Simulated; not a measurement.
The system is InGaN2.

```
In Ga N
1.0
     3.39929    0.00000    0.00000
    -1.69964    2.94387    0.00000
     0.00000    0.00000    5.55161
In Ga N
1 1 2
Direct
  0.00000 0.00000 0.99840
  0.66667 0.33333 0.49536
  0.00000 0.00000 0.60222
  0.66667 0.33333 0.14562
```

The cell comes from a database or a generator and needn't be the stable form of this composition.

* Program: an electronic-structure code
* Task: relaxation of cell and atoms
* Functional: HSE06
* Potentials or basis: built-in PAW
* Cutoff: 420 eV (not typed: the program's choice for these potentials)
* k mesh: 6 × 6 × 4
* Occupations: fermi-dirac, width 0.05 eV
* Spin: no spin polarisation

At the start: volume 13.89 Å³/atom.

**Question.** Where does the relaxation end?

**Answer.** It ends after 7 steps and the volume is 13.39 Å³/atom (-3.6 %); space group P3m1 (No. 156, to 0.05 Å).

The path:
```tsv
step	energy change (eV)	largest force (eV/Å)	volume (Å³)
1	0.0000	0.1821	55.56
2	-0.0398	0.1746	53.69
3	-0.0416	0.0206	53.57
4	-0.0416	0.0054	53.57
5	-0.0378	0.0051	53.57
6	-0.0379	0.0004	53.54
7	-0.0378	0.0004	53.54
```

Final structure:
```xyz
4
Lattice="3.3575 0.0000 0.0000 -1.6787 2.9077 0.0000 0.0000 0.0000 5.4844" Properties=species:S:1:pos:R:3 pbc="T T T"
In    0.0000    0.0000    5.4752
Ga    1.6787    0.9692    2.7184
N     0.0000    0.0000    3.3071
N     1.6787    0.9692    0.7932
```

Caveat: the plane-wave basis is chosen anew once the cell has moved, so the energies of steps on either side of that aren't comparable; the pressure holds a Pulay correction of +0.4 GPa for the finite cutoff; the PAW data sets come from PBE, with cores solved anew for the run's functional, which leaves a small shift of forces and pressure.

Timing: the HSE06 cell relaxation behind this (4 atoms in its input) needed 2.9 min on one NVIDIA H100 GPU, with 2 threads of AMD EPYC 7R13 (Zen 3). The host was shared with other jobs. The program was a development build.
